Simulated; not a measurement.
# What moves the field gradients of WO3?

Cell of run 1: an entry of the Crystallography Open Database (COD), taken as it stands.

Space group P2_1/c (No. 14); a = 5.2610, b = 5.1280, c = 7.6500 Å, β = 92.05°.

| site | Wyckoff | site symmetry | x | y | z |
| --- | --- | --- | --- | --- | --- |
| W | 4e | 1 | 0.2563 | 0.2681 | 0.2882 |
| O5 | 4e | 1 | 0.9580 | 0.0390 | 0.2020 |
| O9 | 4e | 1 | 0.4420 | 0.9540 | 0.1990 |
| O13 | 4e | 1 | 0.2550 | 0.3270 | 0.0120 |

One atom of each set is listed.

Relaxed positions (PBE, cell held):

W (0.2550, 0.2630, 0.2863)
O5 (0.9584, 0.0443, 0.2083)
O9 (0.4494, 0.9542, 0.2084)
O13 (0.2519, 0.3343, 0.0077)

All runs are DFT with the program (plane waves and PAW, scalar-relativistic unless spin–orbit coupling is named, Γ-centred meshes, Fermi–Dirac smearing where given) in this cell.

Run 1: PBE, atoms as given; 420 eV, 4×4×3 k-points, smearing 0.02 eV.
Run 2: PBE, atoms relaxed; 420 eV, 4×4×3 k-points, smearing 0.02 eV.
Run 3: r2SCAN, at the relaxed atoms; 500 eV, 4×4×3 k-points, smearing 0.02 eV.
Run 4: PBE with spin–orbit coupling, at the relaxed atoms; 420 eV, 4×4×3 k-points, smearing 0.02 eV.
Run 5: PBE, gradients read without the response of the cores, at the relaxed atoms; 420 eV, 4×4×3 k-points, smearing 0.02 eV.

Q: What does each run give, and what moves the gradients most?

A: 

```
run     W V_zz (η)  O5 V_zz (η)  O13 V_zz (η)
  1  -13.94 (0.18)  3.22 (0.59)   3.00 (0.42)
  2   14.67 (0.37)  3.84 (0.42)   2.56 (0.18)
  3   15.22 (0.36)  4.09 (0.40)   2.64 (0.17)
  4   14.56 (0.37)  3.92 (0.41)   2.61 (0.18)
  5   14.25 (0.36)  4.01 (0.41)   2.67 (0.18)
```

V_zz in 10²¹ V/m²; 3 of the 4 sets of like atoms are followed. Against run 1, the gradient tensors on these sites move by at most 12.08 in run 2 (W), 12.35 in run 3 (W), 12.00 in run 4 (W), 11.95 in run 5 (W). Taken one at a time, the positions of the atoms (as given or relaxed) move the tensors on these sites by up to 12.08 (largest principal value of the change, on W), the functional (r2SCAN with its higher cutoff) by 0.76 (W), the response of the cores by 0.73 (W), spin–orbit coupling by 0.38 (W). On some sites the largest principal value moves to another axis from run to run, and the sign of V_zz can flip with it.

In runs 1, 3 the atoms aren't at the calculated equilibrium (largest force 1.1, 0.47 eV/Å).

Cost: 5 timed runs behind this (inputs of 16 atoms) took 31 s to 4.1 min of wall time each (median 56 s), on one thread of Arm Neoverse V2. Launch command: `dft run input.yaml --threads 1 --pin off --max-ram 3072MiB --backend cpu --events-out ev --progress --plain --runs-dir out`. The hosts were shared, and the program was a development build.
